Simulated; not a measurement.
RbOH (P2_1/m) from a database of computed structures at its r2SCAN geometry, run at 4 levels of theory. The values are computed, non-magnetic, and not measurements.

The PBE+SOC input:
```yaml
crystal:
  lattice:
    - [4.1563834663, 0.0, 0.0156791848]
    - [0.0, 4.1801497995, 0.0]
    - [-1.4268923577, 0.0, 5.7927927092]
  atoms:
    - { symbol: Rb, position: [0.1746764635, 0.25, 0.2876282242] }
    - { symbol: Rb, position: [0.8253235365, 0.75, 0.7123717758] }
    - { symbol: H, position: [0.4762805677, 0.25, 0.9167711999] }
    - { symbol: H, position: [0.5237194323, 0.75, 0.0832288001] }
    - { symbol: O, position: [0.3229519342, 0.25, 0.7681697401] }
    - { symbol: O, position: [0.6770480658, 0.75, 0.2318302599] }
kpoints:
  mp_grid: { grid: [6, 6, 4] }
  band_path:
    path:
      - [0.0, 0.0, 0.0]
      - [0.0, 0.5, 0.0]
      - [0.0, 0.5, 0.5]
      - [0.0, 0.0, 0.5]
      - [-0.5, 0.0, 0.5]
      - [-0.5, 0.5, 0.5]
      - [-0.5, 0.5, 0.0]
      - [-0.5, 0.0, 0.0]
    npoints: 1
hamiltonian:
  xc: pbe
scf:
  occupations: { method: fixed }
  n_extra_bands: 10
magnetization:
  noncollinear: true
  spin_orbit: true
output:
  forces: true
  stress: true
  eigenvalues: true
```

Main results, then, where recorded, the levels near the gap in eV from the Fermi energy (columns number the bands from 0), one row a point of the path (Γ, Z, D, B, A, E, C₂, Y₂):
```
Crystal: 6 atoms, lattice volume = 100.739 Å³
Symmetry: 4 space group operations + 4 with time reversal
Magnetic group: BNS 11.51 (UNI 58)
```
```
Basis set: ecut = 420 eV, 1941 PW (Γ)
k-points: 56 of 144
SCF converged after 8 iterations
Free energy (F): -7705.028505 eV
Fermi energy:    3.314792 eV
--- Forces (eV/Å), atoms counted from 1 ---
  atom   1  Rb    -0.00396      0.00000    -0.00271
  atom   2  Rb      0.00396      0.00000      0.00271
  atom   3  H       0.16904      0.00000      0.35276
  atom   4  H     -0.16904      0.00000    -0.35276
  atom   5  O     -0.18724      0.00000    -0.36720
  atom   6  O       0.18724      0.00000      0.36720
--- Stress (GPa, compression-positive) ---
        1.559137       0.000000       0.392696
        0.000000       1.298650       0.000000
        0.392697       0.000000       2.386185
  P = ⅓ Tr σ = 1.7480 GPa (17.480 kbar)
```
```tsv
band_26	band_27	band_28	band_29	band_30	band_31	band_32	band_33	band_34	band_35	band_36	band_37
-0.302	-0.302	-0.138	-0.138	-0.056	-0.056	3.316	3.316	5.319	5.319	7.156	7.156
-0.841	-0.841	-0.477	-0.477	-0.477	-0.477	5.884	5.884	5.884	5.884	6.719	6.719
-0.863	-0.863	-0.532	-0.532	-0.532	-0.532	6.203	6.203	6.203	6.203	7.352	7.352
-0.314	-0.314	-0.308	-0.308	0.000	0.000	4.870	4.870	5.529	5.529	5.661	5.661
-0.743	-0.743	-0.706	-0.706	-0.365	-0.365	5.856	5.856	6.152	6.152	6.808	6.808
-0.431	-0.431	-0.286	-0.286	-0.286	-0.286	6.383	6.383	6.383	6.383	6.512	6.512
-0.359	-0.359	-0.215	-0.215	-0.215	-0.215	5.425	5.425	5.425	5.425	7.079	7.079
-0.726	-0.726	-0.715	-0.715	-0.339	-0.339	5.738	5.738	6.355	6.355	6.794	6.794
```

The PBE+SOC gap is indirect, 3.32 eV (B to Γ), below the direct gap of 3.37 eV at Γ.

Task: Another run on the same cell gave
```
Basis set: ecut = 500 eV, 2553 PW (Γ)
k-points: 56 of 144
SCF converged after 7 iterations
Free energy (F): -7728.202580 eV
Fermi energy:    2.907189 eV
--- Forces (eV/Å), atoms counted from 1 ---
  atom   1  Rb    -0.00003      0.00000      0.00026
  atom   2  Rb      0.00003      0.00000    -0.00026
  atom   3  H       0.00080      0.00000      0.00194
  atom   4  H     -0.00080      0.00000    -0.00194
  atom   5  O     -0.00078      0.00000    -0.00220
  atom   6  O       0.00078      0.00000      0.00220
--- Stress (GPa, compression-positive) ---
        0.006851       0.000000       0.000761
        0.000000       0.009801       0.000000
        0.000771       0.000000       0.003231
  P = ⅓ Tr σ = 0.0066 GPa (0.066 kbar)
```
```tsv
band_13	band_14	band_15	band_16	band_17	band_18
-0.301	-0.140	-0.057	3.911	5.780	7.750
-0.810	-0.471	-0.471	6.491	6.491	7.220
-0.832	-0.525	-0.525	6.772	6.772	7.880
-0.307	-0.307	0.000	5.526	6.105	6.119
-0.730	-0.698	-0.357	6.495	6.685	7.324
-0.422	-0.278	-0.278	6.986	6.986	7.018
-0.352	-0.210	-0.210	5.930	5.930	7.800
-0.719	-0.696	-0.331	6.392	6.924	7.327
```
Which level of theory gave it?

Result: It is r2SCAN, on 6×6×4; the blocks that differ from the first input, but for the band path:
```yaml
hamiltonian:
  xc: r2scan
scf:
  occupations: { method: fixed }
  n_extra_bands: 5
```
(magnetization left out)
r2SCAN gives an indirect gap of 3.91 eV, from B to Γ; the least direct gap is 3.97 eV at Γ. The mean stress is close to zero (0.01 GPa).

HSE06. Against the first input these blocks differ (the band path and keys that only write files left aside):
```yaml
kpoints:
  mp_grid: { grid: [4, 4, 4] }
hamiltonian:
  xc: hse06
scf:
  occupations: { method: fixed }
  n_extra_bands: 5
```
(magnetization left out)

```
Basis set: ecut = 420 eV, 1941 PW (Γ)
k-points: 30 of 64
Exchange kernel: α = 0.2500, screened, ω = 0.2079 Å⁻¹, Wigner–Seitz truncation, v(0) = 1040.9765 eV·Å³, q-mesh 4×4×4
hybrid outer 1: dexx = +8.404e-3 eV, tail = 1.54e-5 eV
hybrid outer 2: dexx = +1.098e-7 eV, tail = 2.58e-9 eV, Δε = 1.15e-3 eV, ΔF = 1.23e-3 eV/Å
hybrid SCF converged: 2 outer / 11 inner (+2 warm-up)
Free energy (F): -7708.561307 eV
Fermi energy:    2.102674 eV
--- Forces (eV/Å), atoms counted from 1 ---
  atom   1  Rb    -0.00611      0.00000      0.00708
  atom   2  Rb      0.00611      0.00000    -0.00708
  atom   3  H     -0.09505      0.00000    -0.18190
  atom   4  H       0.09505      0.00000      0.18190
  atom   5  O       0.06758      0.00000      0.13580
  atom   6  O     -0.06758      0.00000    -0.13580
--- Stress (GPa, compression-positive) ---
        0.448529       0.000000      -0.276933
        0.000000       0.579023       0.000000
       -0.276931       0.000000       0.341304
  P = ⅓ Tr σ = 0.4563 GPa (4.563 kbar)
```
```tsv
band_13	band_14	band_15	band_16	band_17	band_18
-0.315	-0.147	-0.062	4.936	6.920	8.842
-0.848	-0.498	-0.498	7.600	7.600	8.371
-0.871	-0.557	-0.557	7.899	7.899	9.036
-0.324	-0.321	0.000	6.584	7.156	7.257
-0.780	-0.733	-0.380	7.653	7.797	8.482
-0.436	-0.286	-0.286	8.127	8.127	8.163
-0.367	-0.215	-0.215	7.075	7.075	8.843
-0.769	-0.724	-0.354	7.552	8.011	8.460
```

With HSE06 the valence top lies at B and the conduction bottom at Γ, 4.94 eV higher; the smallest vertical gap, at Γ, is 5.00 eV. The mean pressure at these positions is +0.5 GPa, compression counted positive. The stress of a hybrid is loosely converged here.

Task: Another run on the same cell gave
```
Basis set: ecut = 420 eV, 1941 PW (Γ)
k-points: 30 of 64
hybrid outer 1: dexx = +4.508e-2 eV, tail = 9.29e-5 eV
hybrid outer 2: dexx = +2.099e-6 eV, tail = 6.57e-8 eV, Δε = 5.48e-3 eV, ΔF = 6.11e-3 eV/Å
hybrid SCF converged: 2 outer / 13 inner (+2 warm-up)
Free energy (F): -7711.222138 eV
Fermi energy:    0.666837 eV
--- Forces (eV/Å), atoms counted from 1 ---
  atom   1  Rb    -0.00728      0.00000      0.01466
  atom   2  Rb      0.00728      0.00000    -0.01466
  atom   3  H     -0.24319      0.00000    -0.48340
  atom   4  H       0.24319      0.00000      0.48340
  atom   5  O       0.21242      0.00000      0.42271
  atom   6  O     -0.21242      0.00000    -0.42271
--- Stress (GPa, compression-positive) ---
       -0.320720       0.000000      -0.662838
        0.000000       0.020078       0.000000
       -0.662838       0.000000      -0.970584
  P = ⅓ Tr σ = -0.4237 GPa (-4.237 kbar)
```
```tsv
band_13	band_14	band_15	band_16	band_17	band_18
-0.324	-0.152	-0.066	7.175	9.168	11.147
-0.871	-0.519	-0.519	9.916	9.916	10.663
-0.894	-0.583	-0.583	10.210	10.210	11.337
-0.337	-0.330	0.000	8.889	9.418	9.505
-0.819	-0.762	-0.401	10.019	10.081	10.786
-0.447	-0.291	-0.291	10.434	10.434	10.484
-0.378	-0.217	-0.217	9.356	9.356	11.201
-0.793	-0.742	-0.373	9.929	10.300	10.755
```
Which level of theory gave it?

Result: It is DDH-PBE0, judged by the exchange loop and the size of the gap (a near hybrid could fit too), on 4×4×4; the blocks that differ from the first input, but for the band path:
```yaml
crystal:
  # lattice and atoms as above
  host: atoms
kpoints:
  mp_grid: { grid: [4, 4, 4] }
hamiltonian:
  xc:
    exchange: pbe
    correlation: pbe
    exx: { coeff: inverse_dielectric }
scf:
  occupations: { method: fixed }
  n_extra_bands: 5
```
(magnetization left out)
With DDH-PBE0 the valence top lies at B and the conduction bottom at Γ, 7.17 eV higher; the smallest vertical gap, at Γ, is 7.24 eV. With the atoms held, the mean pressure is -0.4 GPa (compression positive). The stress of a hybrid is loosely converged here.

The hybrids run on coarser meshes, which limits their stresses and small splittings of levels.

Totals of different functionals, or with and without spin-orbit coupling, can't be compared.

Only the levels marked +SOC include spin-orbit coupling.

Time and hardware: 8 timed runs behind this (inputs of 6 atoms) needed 2.7 to 80 s of wall time each (median 33 s), on 4 threads of AMD EPYC 7R43 (Zen 3). Among them: PBE band structure, 2.7 s; r2SCAN single point, 5 s; PBE relaxation, 33 s; r2SCAN relaxation, 37 s; HSE06 single point, 54 s. Launch command: `dft run input.yaml --threads 4 --pin off --max-ram 5529MiB --backend cpu --events-out ev --progress --plain --runs-dir out`. Each time covers all that its run computed. The machines were shared, so the times are rough. The program was a development build.
